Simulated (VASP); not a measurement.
Set up this calculation in VASP 6.6.1, as the native input.

```yaml
Task: relaxation of the atoms
Functional: revPBE
Dispersion: D3
Potentials_or_basis: VASP PAW PBE potentials, release 64 (Mn_sv_GW, O_GW)
Cutoff: 600 eV
k_mesh: 11 × 11 × 6
Occupations: gaussian, width 0.05 eV
Spin: no spin polarisation
Atoms_held_fixed_from_0: "[0]"
Further_INCAR_settings: ALGO = Normal; EDIFF = 1e-06; IBRION = 2; EDIFFG = -0.01; NSW = 60
```

The structure of MnO2 lies in POSCAR:

```
MnO2
1.0
    2.8565781804      0.0000000000      0.0000000000
   -1.4282890902      2.4738692722      0.0000000000
    0.0000000000      0.0000000000      4.6013740589
Mn O
1 2
Selective dynamics
Direct
   -0.0282480000     -0.0138430000      0.5050870000  F F F
    0.3461540000      0.6677230000      0.7044410000  T T T
    0.6862270000      0.3347620000      0.3077070000  T T T
```

The cell comes from a database or a generator and needn't be the stable form of this composition.

The cell isn't the ideal one: atoms moved at random, drawn with an rms of 0.05 Å.

One way to write it, as run:

INCAR

```
PREC = Accurate
ENCUT = 600
EDIFF = 1E-6
ISMEAR = 0
SIGMA = 0.05
LREAL = False
LASPH = True
NELM = 100
ALGO = Normal
ISIF = 2
LWAVE = False
LCHARG = False
GGA = RE
IVDW = 11
IBRION = 2
NSW = 60
EDIFFG = -0.01
```

KPOINTS

```
Automatic mesh
0
Gamma
  11 11 6
```

Potentials or basis: VASP PAW PBE potentials, release 64 (Mn_sv_GW, O_GW).

The run is started by

```bash
$ cat potpaw_PBE.64/Mn_sv_GW/POTCAR potpaw_PBE.64/O_GW/POTCAR > POTCAR
$ mpirun -np 1 vasp_std > vasp.out
```

Results of the run:

```yaml
Energy_gained_by_relaxing: 10.5 meV/atom
Ionic_steps: 10
Pressure_after_relaxing: -5.2 GPa
Band_gap_on_the_k_mesh: none (metal or under the smearing width)
Dispersion_energy_per_atom: -0.183 eV
```

Caveat: the PAW data sets were made with another functional, which shifts forces and pressure a little; an odd number of electrons without spin polarisation forces a metal; a magnetic or distorted state may lie lower; the run has no spin polarisation; semilocal functionals often make such compounds metallic where correlation or magnetic order opens a gap, which also shifts bond lengths; pairwise dispersion overbinds metals, which lowers pressure and volume.

It took 20 min on 1 thread of Intel(R) Xeon(R) Platinum 8488C (Sapphire Rapids) (shared host), peak memory 0.44 GiB.
